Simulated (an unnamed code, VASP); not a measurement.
One calculation of AlP, two programs

File INCAR:

```
  ALGO = Normal
  EDIFF = 1E-6
  ENCUT = 520
  ISIF = 2
  ISMEAR = 0
  LASPH = T
  LCHARG = T
  LELF = T
  LREAL = F
  LVHAR = T
  LWAVE = F
  NBANDS = 16
  NELM = 80
  PREC = Accurate
  SIGMA = 0.05
```

Contents of KPOINTS:

```
k-points
0
Gamma
  9 9 4
```

The input POSCAR:

```
AlP
1.0
    3.7475783052      0.0000000000      0.0000000000
   -1.8737891526      3.2454980150      0.0000000000
    0.0000000000      0.0000000000      6.1511998555
Al P
2 2
Direct
    0.3333333333      0.6666666667      0.0000690000
    0.6666666667      0.3333333333      0.5000690000
    0.3333333333      0.6666666667      0.3749310000
    0.6666666667      0.3333333333      0.8749310000
```

Input for the unnamed code:

```yaml
crystal:
  lattice:
    - [3.7475783052, 0.0, 0.0]
    - [-1.8737891526, 3.245498015, 0.0]
    - [0.0, 0.0, 6.1511998555]
  atoms:
    - { symbol: Al, position: [0.3333333333, 0.6666666667, 6.9e-05] }
    - { symbol: Al, position: [0.6666666667, 0.3333333333, 0.500069] }
    - { symbol: P, position: [0.3333333333, 0.6666666667, 0.374931] }
    - { symbol: P, position: [0.6666666667, 0.3333333333, 0.874931] }
basis:
  ecutwfc: 420
kpoints:
  mp_grid: { grid: [9, 9, 4] }
hamiltonian:
  xc: lda
scf:
  occupations: { method: gaussian, width: 0.05 }
output:
  forces: true
  stress: true
  eigenvalues: true
```

Change from the starting cell: strain -0.030 along x and y, -0.030 along z, atoms carried along.

Alike in both runs: task single point; functional LDA; k mesh 9 × 9 × 4; occupations gaussian, width 0.05 eV; no spin polarisation.

|  | VASP | unnamed code |
| --- | --- | --- |
| version | VASP 6.6.1 | unnamed code |
| potentials or method | VASP PAW LDA potentials, release 64 (Al, P) | scalar-relativistic, plane waves, PAW |
| plane-wave cutoff (eV) | 520 | 420 |
| valence electrons in the cell | 16 | 16 |

```csv
,VASP,unnamed code,unnamed code less VASP
gap on the k mesh at the Fermi level (eV),1.75,1.75,+0.005
least direct gap on the mesh (eV),2.56,2.56,-0.004
pressure (GPa),7.3,7.2,-0.08
largest component of the traceless stress (GPa),0.08,0.08,-0.001
rms of the force components (eV/Å),0.009,0.009,-0.0002
```

Atom by atom the forces differ by 0.000 eV/Å (rms over components).

Caveats: an odd mesh through Γ misses points on the zone boundary, where band edges often lie.
